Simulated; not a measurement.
HfOs: vacancy hop by nudged elastic band

The command:

```bash
dft run input.yaml --threads 4 --pin off --max-ram 8192MiB --backend cpu --events-out ev --progress --plain --runs-dir out
```

The input file (plane waves):

```yaml
crystal:
  lattice:
    - [6.524058, 0.0, 0.0]
    - [0.0, 6.524058, 0.0]
    - [0.0, 0.0, 6.524058]
  atoms:
    - { symbol: Os, position: [0.24850112, 0.24948671, 0.25657467] }
    - { symbol: Hf, position: [0.00278388, 0.00251203, -0.00178974] }
    - { symbol: Os, position: [0.25156296, 0.25022017, 0.74548965] }
    - { symbol: Hf, position: [0.00077727, 0.0020087, 0.50140989] }
    - { symbol: Os, position: [0.25006104, 0.75441171, 0.25518766] }
    - { symbol: Hf, position: [0.00078889, 0.49817718, -0.00089706] }
    - { symbol: Os, position: [0.2546135, 0.7491318, 0.75024943] }
    - { symbol: Hf, position: [-0.00167742, 0.50296214, 0.50110375] }
    - { symbol: Hf, position: [0.49931018, -0.00373544, 0.00026596] }
    - { symbol: Os, position: [0.74645154, 0.2502653, 0.74970773] }
    - { symbol: Hf, position: [0.50077594, 0.00130556, 0.49509275] }
    - { symbol: Os, position: [0.74919423, 0.74690503, 0.25166896] }
    - { symbol: Hf, position: [0.50315246, 0.50362741, -0.0044027] }
    - { symbol: Os, position: [0.74953336, 0.74745546, 0.74756252] }
    - { symbol: Hf, position: [0.50182099, 0.49890561, 0.49990584] }
kpoints:
  mp_grid: { grid: [2, 2, 2] }
magnetization:
  spin_polarized: false
scf:
  occupations: { method: fermi_dirac, width: 0.1 }
hamiltonian:
  pseudopotentials: { kind: paw }
  xc: pbe
basis:
  ecutwfc: 420
neb:
  images: 3
  relax_end_points: true
  climbing: true
  f_tol: 0.1
  max_iterations: 40
  order_check: false
  final_atoms:
    - { symbol: Os, position: [0.24850112, 0.24948671, 0.25657467] }
    - { symbol: Hf, position: [0.00278388, 0.00251203, -0.00178974] }
    - { symbol: Os, position: [0.25156296, 0.25022017, 0.74548965] }
    - { symbol: Hf, position: [0.00077727, 0.0020087, 0.50140989] }
    - { symbol: Os, position: [0.25006104, 0.75441171, 0.25518766] }
    - { symbol: Hf, position: [0.00078889, 0.49817718, -0.00089706] }
    - { symbol: Os, position: [0.2546135, 0.7491318, 0.75024943] }
    - { symbol: Hf, position: [-0.00167742, 0.50296214, 0.50110375] }
    - { symbol: Hf, position: [0.49931018, -0.00373544, 0.00026596] }
    - { symbol: Os, position: [0.7457253, 0.2495902, 1.24896036] }
    - { symbol: Hf, position: [0.50077594, 0.00130556, 0.49509275] }
    - { symbol: Os, position: [0.74919423, 0.74690503, 0.25166896] }
    - { symbol: Hf, position: [0.50315246, 0.50362741, -0.0044027] }
    - { symbol: Os, position: [0.74953336, 0.74745546, 0.74756252] }
    - { symbol: Hf, position: [0.50182099, 0.49890561, 0.49990584] }
```

Origin of the cell: a database entry, scaled a little.

The cell is 2×2×2 cells of HfOs with one Os taken out; atom 10 (Os) hops into the empty site, 3.26 Å away before the end points are relaxed. All atoms were shaken by about 0.02 Å first.

Output (shortened):

```
Warning: neb: disabling space-group detection — the band's intermediate images generally break the endpoint symmetry, so no spatial operation reduces the k-mesh or symmetrises the density, ex […]
Pseudopotentials: kind: paw
Pseudopotential: Os, paw, valence charge 16, recommended cutoff 420 eV (normal), Os.paw
Pseudopotential: Hf, paw, valence charge 26, recommended cutoff 420 eV (normal), Hf.paw
Functional definition: PBE
  exchange = pbe_x(kappa = kappa, mu = beta*pi^2/3)
  correlation = pbe_c(beta = beta)
parallel-image band execution: 3 concurrent image workers
NEB image 0
Crystal: 15 atoms, lattice volume = 277.686 Å³
Basis set: ecut = 420 eV, 5449 PW (Γ), exchange–correlation on 90×90×90 points (8 copies of the dense FFT grid, shifted against one another)
Bands: 192, of which v1, the nominal top of the filled ones, is band 160 counted from 1 (159 counted from 0)
[… 6 lines left out …]
Initial density: superposition of atomic densities (neutral atoms: chi_scale 0, normalization atom), corrected by the library's trained network
Functional: x = pbe(κ = 0.804, μ = 0.219515), c = pbe(β = 0.066725)
SCF iter   1: F=—  HF=-205470.487265 eV  Δρ=1.37e-2  dr2=1.11e0  defer=2
SCF iter   2: F=—  HF=-205470.872152 eV  Δρ=2.75e-2  dr2=4.41e0  defer=39  recentre
SCF iter   3: F=—  HF=-205470.329185 eV  Δρ=5.54e-3  dr2=1.68e-1  defer=39
[… 5 lines left out …]
SCF iter   9: F=—  HF=-205470.300373 eV  Δρ=1.43e-5  dr2=8.11e-7  defer=38
SCF iter  10: F=—  HF=-205470.300373 eV  Δρ=9.46e-6  dr2=3.06e-7  defer=38
SCF iter  11: F=-205470.300373 eV  HF=-205470.300373 eV  Δρ=3.64e-6  dr2=3.80e-8
NEB iter   1: max|band force component| = 3.642e0 eV/Å  barrier→ = 7.1388 eV  barrier← = 7.1388 eV  Δτ_max = 0.2000 Å  (64 SCF iters)
NEB iter   2: max|band force component| = 2.213e0 eV/Å  barrier→ = 6.0310 eV  barrier← = 6.0310 eV  Δτ_max = 0.1143 Å  (35 SCF iters)
NEB iter   3: max|band force component| = 3.626e-1 eV/Å  barrier→ = 5.4156 eV  barrier← = 5.4156 eV  CI = image 2  Δτ_max = 0.0309 Å  (32 SCF iters)
NEB iter   4: max|band force component| = 1.499e-1 eV/Å  barrier→ = 5.4033 eV  barrier← = 5.4033 eV  CI = image 2  Δτ_max = 0.0076 Å  (24 SCF iters)
NEB iter   5: max|band force component| = 1.549e-2 eV/Å  barrier→ = 5.4026 eV  barrier← = 5.4026 eV  CI = image 2  Δτ_max = 0.0000 Å  (21 SCF iters)
--- NEB band (5 images, 5 band iterations, 176 SCF iterations, 59 more in tests of the images' electronic states and relaxations of end points) ---
  forward barrier  = 5.402563 eV
  backward barrier = 5.402563 eV
  lagrangian_above_aufbau_ev (what the smearing adds, to first order; not taken off the barriers): saddle image -0.098963 eV, end points -0.154924 and -0.154931 eV
  climbing image's point = of an order that was not read
  energies are F+E_penalty+E_count in eV, relative to image 0
  image     s (Å)  Δ vs image 0  max|band force component| (eV/Å)
      0    0.0000      0.000000                                 —
      1    0.8166      2.964463                          1.391e-2
  *   2    1.6331      5.402563                          1.549e-2
      3    2.4497      2.964409                          1.395e-2
      4    3.2663     -0.000000                                 —
```

The converged band:

| image | path over all atoms (Å) | ΔF (eV) | Os x | y | z (Å) |
| --- | --- | --- | --- | --- | --- |
| 0 | 0.00 | 0.000 | 4.90 | 1.63 | 4.89 |
| 1 | 0.82 | 2.964 | 4.90 | 1.63 | 5.69 |
| 2 | 1.63 | 5.403 | 4.90 | 1.63 | 6.52 |
| 3 | 2.45 | 2.964 | 4.90 | 1.63 | 7.35 |
| 4 | 3.27 | 0.000 | 4.90 | 1.63 | 8.15 |

Relaxed start, forces in eV/Å:

```xyz
15
Lattice="6.524 0.000 0.000 0.000 6.524 0.000 0.000 0.000 6.524" Properties=species:S:1:pos:R:3:forces:R:3 pbc="T T T" image=0
Os    1.634    1.633    1.630    0.000    0.000    0.000
Hf   -0.018    0.023    0.020    0.000    0.000    0.000
Os    1.634    1.633    4.892    0.000    0.000    0.000
Hf   -0.018    0.023    3.239    0.000    0.000    0.000
Os    1.634    4.895    1.630    0.000    0.000    0.001
Hf   -0.018    3.242    0.020    0.000    0.000    0.000
Os    1.634    4.895    4.892    0.000    0.000    0.001
Hf   -0.018    3.242    3.239   -0.001   -0.001   -0.001
Hf    3.287    0.023    0.020    0.000    0.001    0.000
Os    4.896    1.633    4.892    0.000    0.000    0.000
Hf    3.287    0.023    3.239    0.000    0.000    0.000
Os    4.896    4.895    1.630    0.000    0.000    0.000
Hf    3.287    3.242    0.020    0.001    0.000    0.000
Os    4.896    4.895    4.892    0.000    0.000    0.000
Hf    3.287    3.242    3.239    0.000    0.000   -0.001
```

Highest image (2), forces in eV/Å:

```xyz
15
Lattice="6.524 0.000 0.000 0.000 6.524 0.000 0.000 0.000 6.524" Properties=species:S:1:pos:R:3:forces:R:3 pbc="T T T" image=2
Os    1.634    1.632    1.670    0.000    0.000   -0.003
Hf    0.097   -0.092   -0.001    0.003   -0.003    0.000
Os    1.634    1.632    4.851    0.000    0.000    0.003
Hf   -0.067    0.072    3.261   -0.013    0.013    0.000
Os    1.634    4.894    1.743    0.000    0.000    0.015
Hf    0.097    3.357   -0.001    0.003    0.003    0.000
Os    1.634    4.894    4.778    0.000    0.000   -0.015
Hf   -0.067    3.193    3.261   -0.013   -0.013    0.000
Hf    3.172   -0.092   -0.001   -0.003   -0.003    0.000
Os    4.896    1.632    6.523    0.000    0.000    0.000
Hf    3.336    0.072    3.261    0.013    0.013    0.000
Os    4.896    4.894    1.670    0.000    0.000   -0.002
Hf    3.172    3.357   -0.001   -0.003    0.003    0.000
Os    4.896    4.894    4.851    0.000    0.000    0.002
Hf    3.336    3.193    3.261    0.013   -0.013    0.000
```

Relaxed end, forces in eV/Å:

```xyz
15
Lattice="6.524 0.000 0.000 0.000 6.524 0.000 0.000 0.000 6.524" Properties=species:S:1:pos:R:3:forces:R:3 pbc="T T T" image=4
Os    1.634    1.632    1.629    0.000    0.000    0.000
Hf   -0.018    0.023   -0.023    0.000    0.000    0.000
Os    1.634    1.632    4.891    0.000    0.000    0.000
Hf   -0.018    0.023    3.282    0.000    0.000    0.000
Os    1.634    4.894    1.629    0.000    0.000    0.000
Hf   -0.018    3.242   -0.023    0.000    0.000   -0.001
Os    1.634    4.894    4.891    0.000    0.000    0.000
Hf   -0.018    3.242    3.282    0.000    0.000    0.000
Hf    3.286    0.023   -0.023    0.000    0.001    0.000
Os    4.896    1.632    8.154    0.000    0.000    0.000
Hf    3.286    0.023    3.282    0.000    0.000    0.000
Os    4.896    4.894    1.629    0.000    0.000    0.000
Hf    3.286    3.242   -0.023    0.000    0.000    0.000
Os    4.896    4.894    4.891    0.000    0.000    0.000
Hf    3.286    3.242    3.282    0.000    0.000    0.000
```

Barrier of this path: 5.40 eV forwards, 5.40 eV backwards, after 5 band iterations.

Caveats: no moments, though an odd count or open d shells may carry them; no spin-orbit coupling, though heavy elements are present; the k mesh is coarse if the cell is a metal; a small cell with a neutral vacancy and no spin, whose shape can make like sites unlike; the cell is held at a rescaled volume, and strain moves barriers; the hop was drawn among near neighbours and need not be the easiest path; few images and a loose tolerance, and neither the top nor the ends were tested for their order.

The run took 4.3 min on 4 threads of Arm Neoverse V1 (shared host), peak memory 2.1 GiB, from the program's own first density.
